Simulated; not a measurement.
Runs of the program on HfS2. The structure is trigonal, space group P-3m1 (No. 164). The conventional cell has a = 3.640 Å, b = 3.640 Å, c = 6.056 Å, α = 90.00°, β = 90.00°, γ = 120.00°. Hf (site symmetry -3m) has 6 S at 2.54 Å as nearest neighbours. Around S (site symmetry 3m) lie 3 Hf at 2.54 Å. The cell is a database's computed one.

```csv
task,level,potentials or basis,cell,cutoff (eV),gap on the mesh (eV),pressure (GPa),V0 of scaled cells (Å³/atom),relaxed volume (Å³/atom),B0 (GPa)
equation of state,LDA,PseudoDojo LDA,as given,789,-,-,22.06,-,105
equation of state,PBE,built-in PAW large core,as given,420,-,-,23.62,-,(b)
relaxation of cell and atoms,PBEsol+D4,built-in PAW,relaxed,420,0.72,0.0,-,21.08,-
relaxation of cell and atoms,rPW86-PBE,built-in PAW,relaxed,420,1.40,0.0,-,25.84,-
relaxation of cell and atoms,PBE+D3(BJ),built-in PAW,relaxed,420,(c),0.0,-,(a),-
```

Alike in all rows: no spin polarisation; k mesh 8 × 8 × 5; smearing fermi-dirac 0.05 eV.

Estimate the missing entries.

(a) 21.67; (b) 91; (c) 0.88.

Caveats: odd divisions of the mesh miss points on the zone boundary, where band edges often lie, so the gap on the mesh can be too wide (some runs); the plane-wave basis is chosen anew once the cell has moved, so the energies of steps on either side of that aren't comparable (some runs); spin-orbit coupling is left out, which moves the levels of the heavy elements (some runs); the cell was scaled at fixed shape and fractional positions, which overstates the stiffness of a crystal with free parameters, most of all of layers and chains (some runs); the PAW data sets come from PBE, with cores solved anew for the run's functional, which leaves a small shift of forces and pressure (some runs); this set keeps more shells in the core, which shifts pressures and gaps (some runs); this functional lacks dispersion, which binds the layers, so the pressure and a relaxed spacing across them are unreliable (some runs).

A k mesh can miss the band edges, and the runs leave out spin-orbit coupling on Hf.

Wall times with 3 atoms in the input: PBEsol+D4 cell relaxation, 13 s; PBE equation of state, 16 s; PBE+D3(BJ) cell relaxation, 17 s; rPW86-PBE cell relaxation, 17 s; LDA equation of state, 23 s. They ran on 2 threads of Arm Neoverse V1. Each time covers all that its run computed. The hosts were shared, and the program was a development build.
